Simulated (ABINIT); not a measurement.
Write the native input for ABINIT 10.8.3 (patched build) that does the following.

- Task: band structure
- Functional: LDA
- Potentials or basis: JTH PAW LDA v2.0
- Cutoff: 599 eV
- k mesh: 8 × 8 × 8
- Occupations: fermi-dirac, width 0.05 eV
- Spin: no spin polarisation
- Fine-grid cutoff: 1197.3 eV

The system is SnS.

```
Sn S
1.0
     0.00000    2.90000    2.90000
     2.90000    0.00000    2.90000
     2.90000    2.90000    0.00000
Sn S
1 1
Cartesian
  2.9000 2.9000 2.9000
  0.0000 0.0000 0.0000
```

Measurements of this composition are mostly on another form, of space group No. 62.

These files were run (other wordings do the same):

run.abi

```
# Datasets: ground state, then fixed potential
ndtset 2

# Pseudopotentials
pp_dirpath "./"
pseudos "Sn.LDA_PW-JTH.xml, S.LDA_PW-JTH.xml"

# Structure
acell 3*1.0 Angstrom
rprim
     0.0000000000     2.9000000000     2.9000000000
     2.9000000000     0.0000000000     2.9000000000
     2.9000000000     2.9000000000     0.0000000000
ntypat 2
znucl 50 16
natom 2
typat 1 2
xred
     0.5000000000     0.5000000000     0.5000000000
     0.0000000000     0.0000000000     0.0000000000

# Plane-wave basis
ecut 22.0
pawecutdg 44.0

# Exchange and correlation
ixc 7

# Bands and occupations
occopt 3
tsmear 0.00183747

# SCF cycle
nstep 100

# Output
iomode 3
prtwf 0
prteig 0
prtebands 0
prtden1 1

# Dataset 1
kptopt1 1
ngkpt1 8 8 8
nshiftk1 1
shiftk1 0.0 0.0 0.0
nband1 14
tolvrs1 1.0e-9

# Dataset 2: bands along G-X-W-K-G-L-U-W-L-K
iscf2 -2
getden2 1
nband2 20
nbdbuf2 4
tolwfr2 1.0e-11
kptopt2 -9
ndivsm2 6
prteig2 1
prtvol2 -3
kptbounds2
     0.0000000000     0.0000000000     0.0000000000
     0.5000000000     0.0000000000     0.5000000000
     0.5000000000     0.2500000000     0.7500000000
     0.3750000000     0.3750000000     0.7500000000
     0.0000000000     0.0000000000     0.0000000000
     0.5000000000     0.5000000000     0.5000000000
     0.6250000000     0.2500000000     0.6250000000
     0.5000000000     0.2500000000     0.7500000000
     0.5000000000     0.5000000000     0.5000000000
     0.3750000000     0.3750000000     0.7500000000
```

Potentials or basis: JTH PAW LDA v2.0.

Command:

```console
$ abinit run.abi > log 2>&1
```

It gave:

```
Pressure                                              : -3.3 GPa
Band gap along the path                               : 0.22 eV, indirect (least direct gap 0.27 eV)
Valence electrons inside the program's atomic spheres : Sn 11.78; S 3.54
```

Caveat: spin-orbit coupling is left out, which moves the levels of the heavy elements.

It took 93 s on 1 thread of Arm Neoverse V2 (shared host), peak memory 0.14 GiB.
